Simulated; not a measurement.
Input and command of a calculation (plane waves; scalar-relativistic PAW potentials unless the input names others):

```yaml
crystal:
  lattice:
    - [1.8522012622, 1.8522012622, 0.0]
    - [-1.8522012622, 1.8522012622, 0.0]
    - [0.0, 0.0, 3.8491330747]
  atoms:
    - { symbol: Rh, position: [0.0, 0.0, 0.0] }
    - { symbol: Rh, position: [0.5, 0.5, 0.5] }
basis:
  ecutwfc: 420
kpoints:
  mp_grid: { grid: [20, 20, 14] }
hamiltonian:
  xc: pbesol
scf:
  max_iter: 100
output:
  forces: true
  eigenvalues: true
  stress: true
```

```bash
dft run input.yaml --threads 1 --pin off --max-ram 2560MiB --backend cpu --events-out ev --progress --plain --runs-dir out
```

**Question.** What is wrong with this input?

**Answer.** The program refuses it, because of no occupation method (scf.occupations: {"method": "gaussian", "width": 0.1} → not typed). With the sound run's settings it is accepted.

Abridged log:
```
Error: YAML parse error: `scf.occupations.method` is required: fixed only where the cell keeps a band gap throughout the run, explicit beside scf.occupations.values (under evaluate: without them), else a smearing such as fermi_dirac (scf.occupations.width is optional; its entry in the input reference gives the default)
```